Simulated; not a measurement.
# LiHPd (P1): convergence with k mesh

Aim: find how far k mesh must go before the results for LiHPd settle, at PBEsol. This setting moves, with any that are tied to it; all else stays.

All numbers are computed with an electronic-structure code; they aren't measurements. Logs are shortened: lines on timing, memory, paths and dates and some standing lists are left out, and cuts for length are marked.

## Step 1: The cell of the first run

The typed cell holds 3 atoms: a = 2.779 Å, b = 2.779 Å, c = 3.904 Å, α = 90.00°, β = 90.00°, γ = 90.00°.

The cell comes from a database or a generator and needn't be the stable form of this composition.

The cell isn't the ideal one: atoms moved at random, drawn with an rms of 0.05 Å.

## Step 2: With k mesh 3 × 3 × 2

File input.yaml:

```yaml
crystal:
  lattice:
    - [2.7794667, 0.0, 0.0]
    - [0.0, 2.7794667, 0.0]
    - [0.0, 0.0, 3.90431543]
  atoms:
    - { symbol: Pd, position: [-0.01086, 0.013647, -0.003194] }
    - { symbol: Li, position: [0.506887, 0.507296, 0.497139] }
    - { symbol: H, position: [0.514486, 0.514452, -0.002771] }
hamiltonian:
  xc: pbesol
  pseudopotentials: { kind: paw }
kpoints:
  mp_grid: { grid: [3, 3, 2] }
scf:
  occupations: { method: fermi_dirac, width: 0.1 }
output:
  forces: true
  stress: true
  eigenvalues: true
```

Potentials or basis: built-in PAW.

Started as:

```bash
$ dft run input.yaml --threads 2 --pin off --max-ram 5632MiB --backend cpu --events-out ev --progress --plain --runs-dir out
```

The log of the run:

```text
Warning: RAYON_NUM_THREADS=2 ignored (pool sized by the plan → 2); use --threads N
Engine: dft, x86_64-unknown-linux-gnu
Pseudopotentials: kind: paw
Pseudopotential: Pd, paw, valence charge 18, recommended cutoff 420 eV (normal), Pd.paw
Pseudopotential: Li, paw, valence charge 3, recommended cutoff 420 eV (normal), Li.paw
Pseudopotential: H, paw, valence charge 1, recommended cutoff 420 eV (normal), H.paw
Functional definition: PBEsol
  exchange = pbesol_x
  correlation = pbesol_c
Crystal: 3 atoms, lattice volume = 30.163 Å³
Basis set: ecut = 420 eV, 601 PW (Γ), exchange–correlation on 40×40×54 points (8 copies of the dense FFT grid, shifted against one another)
Bands: 15, of which v1, the nominal top of the filled ones, is band 11 counted from 1 (10 counted from 0)
Symmetry: 1 space group operations
Space group: P1 (ITA 1), of the structure as read, at distance tolerance 3.1e-5 Å
k-points: 10 of 18 (time reversal used)
Non-local potential: Pd, projectors of the file, l = 0: 2, l = 1: 2, l = 2: 2, l = 3: 1
Non-local potential: Li, projectors of the file, l = 0: 3, l = 1: 2, l = 2: 1
Non-local potential: H, projectors of the file, l = 0: 2, l = 1: 1
PAW form: soft (Blöchl's): semilocal exchange-correlation on the pseudo side does not see the compensation charge
PAW frozen core: Pd, regenerated for the run's functional, and the local potential with it (the file was generated under x = pbe(κ = 0.804, μ = 0.2195149727645171), c = pbe(β = 0.06672455060314922))
PAW one-centre angular grid: Pd, 590 points (default); XC on 64 Gauss nodes
PAW one-centre angular grid: Li, 110 points (default); XC on 64 Gauss nodes
PAW one-centre angular grid: H, 110 points (default); XC on 64 Gauss nodes
Initial density: superposition of atomic densities (neutral atoms: chi_scale 0, normalization atom), corrected by the library's trained network
Initial wavefunctions: pseudopotential atomic-orbital guess
Functional: x = pbesol(κ = 0.804, μ = 0.12345679012345678), c = pbesol(β = 0.046)
SCF iter   1: F=—  HF=-7126.439112 eV  |F-HF|=—  |Δ(HF+E_count)|=         —  Δρ=9.88e-3  dr2=2.26e-2  ethr=1.77e-3  ⟨swp⟩=5.1  Hψ=781  notcnv=0
preconditioner: auto → none  [metal: Δε(μ)=0.119 eV  Ē_g=9.930 eV  σ=0.100 eV  W_gap=0.27  n_scr=6 (ndim 8)  ℏωp=23.4 eV  f_vac=0.000  D(μ)=1.92/eV (n_scr^D=20)  sad-step TF]
SCF iter   2: F=—  HF=-7126.435796 eV  |F-HF|=—  |Δ(HF+E_count)|=   3.32e-3  Δρ=6.24e-3  dr2=1.28e-2  ethr=1.03e-4  ⟨swp⟩=1.0  Hψ=230  notcnv=0
SCF iter   3: F=—  HF=-7126.432829 eV  |F-HF|=—  |Δ(HF+E_count)|=   2.97e-3  Δρ=1.51e-3  dr2=8.54e-4  ethr=5.84e-5  ⟨swp⟩=2.0  Hψ=191  notcnv=0
SCF iter   4: F=—  HF=-7126.432662 eV  |F-HF|=—  |Δ(HF+E_count)|=   1.66e-4  Δρ=3.06e-4  dr2=4.38e-5  ethr=3.88e-6  ⟨swp⟩=2.1  Hψ=206  notcnv=0
SCF iter   5: F=—  HF=-7126.432650 eV  |F-HF|=—  |Δ(HF+E_count)|=   1.23e-5  Δρ=7.31e-5  dr2=1.59e-6  ethr=1.99e-7  ⟨swp⟩=1.1  Hψ=151  notcnv=0
SCF iter   6: F=-7126.432650 eV  HF=-7126.432650 eV  |F-HF|=3.89e-9  |Δ(HF+E_count)|=   2.43e-7  Δρ=9.74e-6  dr2=1.29e-8  ethr=4.55e-10  ⟨swp⟩=3.3  Hψ=612  notcnv=0
SCF 1 converged in 6 iterations: F = -7126.432650 eV  dr2 = 1.29e-8
SCF converged after 6 iterations
Free energy (F): -7126.432650 eV
Harris-Foulkes:  -7126.432650 eV  (|F-HF|=3.89e-9)
Internal energy: -7126.375142 eV  (E = F + TS)
E sigma→0 (E₀):  -7126.403896 eV
Entropy (-TS):   -0.057507 eV (-19.169 meV/atom)
Fermi energy:    10.954025 eV
--- Per-component energies (eV) ---
  E_band       = -350.509672
  E_kinetic    = 551.315027
  E_local      = -2728.290381  (includes V_loc(G=0)·N_el)
  E_nonlocal   = 187.595169
  E_hartree    = 1109.733171
  E_xc         = -187.963946
  E_vxc        = -237.577154  (∫ρ·V_xc dr)
  E_paw        = -3705.597855  (= ΣΔE_a)
  E_vpaw       = -343.016070  (= ΣTr[D̂ρ^β])
  E_aug_tail   = -0.000695  (compensation charges beyond the density's cutoff)
  E_ewald      = -2353.468156
  E_core_change = 0.302524  (= ΣΔE_core)
  E_smearing   = -0.057507  (= −TS)
  E_closure    = 0.000000  (closes the sum)
  Σ components = -7126.432650   (vs F -7126.432650, Δ=0.00e0)
--- Forces (eV/Å), atoms counted from 1 ---
  atom   1  Pd     0.05547981    -0.02167951     0.00507508
  atom   2  Li    -0.06013433     0.02187055    -0.00171356
  atom   3  H      0.00467353    -0.00019463    -0.00349943
  max |Σ_I F_I| component: 1.38e-4 eV/Å
--- Stress (GPa, compression-positive) ---
        0.258043       0.011058       0.001953
        0.011058       0.313964      -0.000953
        0.001952      -0.000953       1.517724
  P = ⅓ Tr σ = 0.6966 GPa (6.966 kbar)
--- Band table (eV; the first three rows and the last of 10) ---
  k-point 0: bands = ["-72.9516", "-38.6710", "-38.6672", "-38.6289", "-33.8076", "2.2528", "6.7734", "7.2623", "9.6315", "9.6333", "10.0256", "12.8945", "17.0511", "21.6912", "21.7048"]
  k-point 1: bands = ["-72.9515", "-38.6708", "-38.6670", "-38.6331", "-33.8048", "2.3630", "6.8109", "9.0612", "9.1556", "9.4892", "9.4925", "10.0301", "21.7323", "24.3541", "24.8090"]
  k-point 2: bands = ["-72.9389", "-38.8300", "-38.6535", "-38.6142", "-33.7918", "4.4265", "7.4054", "7.7700", "7.8243", "8.9423", "9.7781", "13.6367", "16.5751", "18.5496", "22.7901"]
  k-point 9: bands = ["-72.9264", "-38.8114", "-38.8061", "-38.6028", "-33.7777", "4.0956", "7.6317", "8.0509", "9.3205", "9.3666", "10.9710", "13.6941", "17.8456", "18.5691", "18.6084"]
```

It took 0.36 s on 2 threads of Intel Xeon 6975P-C (Granite Rapids), shared host; peak memory 0.28 GiB.

Results:

| Quantity | Value |
| --- | --- |
| Free energy | -7126.4326 eV |
| Pressure | 0.7 GPa |
| Largest force | 0.064 eV/Å |
| Band gap on the k mesh | none (metal or under the smearing width) |

## Step 3: With k mesh 4 × 4 × 3

Changes to input.yaml since step 2:

```diff
@@ -13,3 +13,3 @@
 kpoints:
-  mp_grid: { grid: [3, 3, 2] }
+  mp_grid: { grid: [4, 4, 3] }
 scf:
```

Potentials or basis: built-in PAW.

Started as:

```bash
$ dft run input.yaml --threads 2 --pin off --max-ram 5632MiB --backend cpu --events-out ev --progress --plain --runs-dir out
```

Wall time 0.44 s (2 threads of Intel Xeon 6975P-C (Granite Rapids), shared host); peak memory 0.3 GiB.

What came out:

* Free energy: -7126.4645 eV
* Pressure: -0.5 GPa
* Largest force: 0.148 eV/Å
* Band gap on the k mesh: none (metal or under the smearing width)

## Step 4: With k mesh 5 × 5 × 3

Changes to input.yaml since step 3:

```diff
@@ -13,3 +13,3 @@
 kpoints:
-  mp_grid: { grid: [4, 4, 3] }
+  mp_grid: { grid: [5, 5, 3] }
 scf:
```

Started as:

```bash
$ dft run input.yaml --threads 2 --pin off --max-ram 5632MiB --backend cpu --events-out ev --progress --plain --runs-dir out
```

It took 0.52 s on 2 threads of Intel Xeon 6975P-C (Granite Rapids), shared host; peak memory 0.31 GiB.

What came out:

```yaml
Free_energy: -7126.5685 eV
Pressure: -1.5 GPa
Largest_force: 0.124 eV/Å
Band_gap_on_the_k_mesh: none (metal or under the smearing width)
```

## Step 5: With k mesh 6 × 6 × 4

Changes to input.yaml since step 4:

```diff
@@ -13,3 +13,3 @@
 kpoints:
-  mp_grid: { grid: [5, 5, 3] }
+  mp_grid: { grid: [6, 6, 4] }
 scf:
```

Started as:

```bash
$ dft run input.yaml --threads 2 --pin off --max-ram 5632MiB --backend cpu --events-out ev --progress --plain --runs-dir out
```

Wall time 0.82 s (2 threads of Intel Xeon 6975P-C (Granite Rapids), shared host); peak memory 0.34 GiB.

Results:

| Property | Result |
| --- | --- |
| Free energy | -7126.6201 eV |
| Pressure | -2.2 GPa |
| Largest force | 0.132 eV/Å |
| Band gap on the k mesh | none (metal or under the smearing width) |

## Step 6: With k mesh 7 × 7 × 5

Changes to input.yaml since step 5:

```diff
@@ -13,3 +13,3 @@
 kpoints:
-  mp_grid: { grid: [6, 6, 4] }
+  mp_grid: { grid: [7, 7, 5] }
 scf:
```

Potentials or basis: built-in PAW.

Started as:

```bash
$ dft run input.yaml --threads 2 --pin off --max-ram 5632MiB --backend cpu --events-out ev --progress --plain --runs-dir out
```

Run time: 1.2 s. Hardware: 2 threads of Intel Xeon 6975P-C (Granite Rapids), shared host; peak memory 0.37 GiB.

The run converged. Its results:

| Item | Value |
| --- | --- |
| Free energy | -7126.5824 eV |
| Pressure | -1.2 GPa |
| Largest force | 0.123 eV/Å |
| Band gap on the k mesh | none (metal or under the smearing width) |

## Step 7: With k mesh 9 × 9 × 6

Changes to input.yaml since step 6:

```diff
@@ -13,3 +13,3 @@
 kpoints:
-  mp_grid: { grid: [7, 7, 5] }
+  mp_grid: { grid: [9, 9, 6] }
 scf:
```

Started as:

```bash
$ dft run input.yaml --threads 2 --pin off --max-ram 5632MiB --backend cpu --events-out ev --progress --plain --runs-dir out
```

Wall time 2.1 s (2 threads of Intel Xeon 6975P-C (Granite Rapids), shared host); peak memory 0.42 GiB.

Results (log left out):

- Free energy: -7126.5919 eV
- Pressure: -1.6 GPa
- Largest force: 0.127 eV/Å
- Band gap on the k mesh: none (metal or under the smearing width)

## Step 8: With k mesh 11 × 11 × 8

Changes to input.yaml since step 7:

```diff
@@ -13,3 +13,3 @@
 kpoints:
-  mp_grid: { grid: [9, 9, 6] }
+  mp_grid: { grid: [11, 11, 8] }
 scf:
```

Started as:

```bash
$ dft run input.yaml --threads 2 --pin off --max-ram 5632MiB --backend cpu --events-out ev --progress --plain --runs-dir out
```

Run time: 4 s. Hardware: 2 threads of Intel Xeon 6975P-C (Granite Rapids), shared host; peak memory 0.53 GiB.

It converged, with:

| Property | Result |
| --- | --- |
| Free energy | -7126.5901 eV |
| Pressure | -1.5 GPa |
| Largest force | 0.127 eV/Å |
| Band gap on the k mesh | none (metal or under the smearing width) |

## Step 9: With k mesh 13 × 13 × 9

Changes to input.yaml since step 8:

```diff
@@ -13,3 +13,3 @@
 kpoints:
-  mp_grid: { grid: [11, 11, 8] }
+  mp_grid: { grid: [13, 13, 9] }
 scf:
```

Potentials or basis: built-in PAW.

Started as:

```bash
$ dft run input.yaml --threads 2 --pin off --max-ram 5632MiB --backend cpu --events-out ev --progress --plain --runs-dir out
```

Wall time 6.3 s (2 threads of Intel Xeon 6975P-C (Granite Rapids), shared host); peak memory 0.65 GiB.

The run converged. Its results:

* Free energy: -7126.5931 eV
* Pressure: -1.6 GPa
* Largest force: 0.127 eV/Å
* Band gap on the k mesh: none (metal or under the smearing width)

## Step 10: With k mesh 16 × 16 × 11

Changes to input.yaml since step 9:

```diff
@@ -13,3 +13,3 @@
 kpoints:
-  mp_grid: { grid: [13, 13, 9] }
+  mp_grid: { grid: [16, 16, 11] }
 scf:
```

Started as:

```bash
$ dft run input.yaml --threads 2 --pin off --max-ram 5632MiB --backend cpu --events-out ev --progress --plain --runs-dir out
```

It took 11 s on 2 threads of Intel Xeon 6975P-C (Granite Rapids), shared host; peak memory 0.95 GiB.

It converged, with:

```yaml
Free_energy: -7126.5924 eV
Pressure: -1.6 GPa
Largest_force: 0.127 eV/Å
Band_gap_on_the_k_mesh: none (metal or under the smearing width)
```

## Step 11: Summary

| k mesh | energy less the tightest run, at zero smearing (meV/atom) | pressure (GPa) | largest force (eV/Å) | SCF cycles | CPU time (s) | peak memory (GiB) |
| --- | --- | --- | --- | --- | --- | --- |
| 3 × 3 × 2 | 60.52 | 0.70 | 0.064 | 6 | 0.55 | 0.28 |
| 4 × 4 × 3 | 45.31 | -0.48 | 0.148 | 6 | 0.73 | 0.3 |
| 5 × 5 × 3 | 8.21 | -1.55 | 0.124 | 6 | 0.89 | 0.31 |
| 6 × 6 × 4 | -9.61 | -2.18 | 0.132 | 6 | 1.5 | 0.34 |
| 7 × 7 × 5 | 3.71 | -1.24 | 0.123 | 6 | 2.2 | 0.37 |
| 9 × 9 × 6 | 0.10 | -1.62 | 0.127 | 6 | 4 | 0.42 |
| 11 × 11 × 8 | 0.85 | -1.52 | 0.127 | 6 | 7.7 | 0.53 |
| 13 × 13 × 9 | -0.29 | -1.61 | 0.127 | 6 | 12 | 0.65 |
| 16 × 16 × 11 | 0.00 | -1.59 | 0.127 | 6 | 22 | 0.95 |

Against the tightest run, the energy stays within 1 meV/atom from 9 × 9 × 6 on; the pressure stays within 0.1 GPa from 9 × 9 × 6 on; the largest force stays within 0.005 eV/Å from 5 × 5 × 3 on. Meshes of other sizes hit other points, so gaps and Fermi surfaces needn't settle smoothly. The tightest run that finished is the yardstick and may itself not be fully converged.

Caveats: the PAW data sets come from PBE, with cores solved anew for the run's functional, which leaves a small shift of forces and pressure.
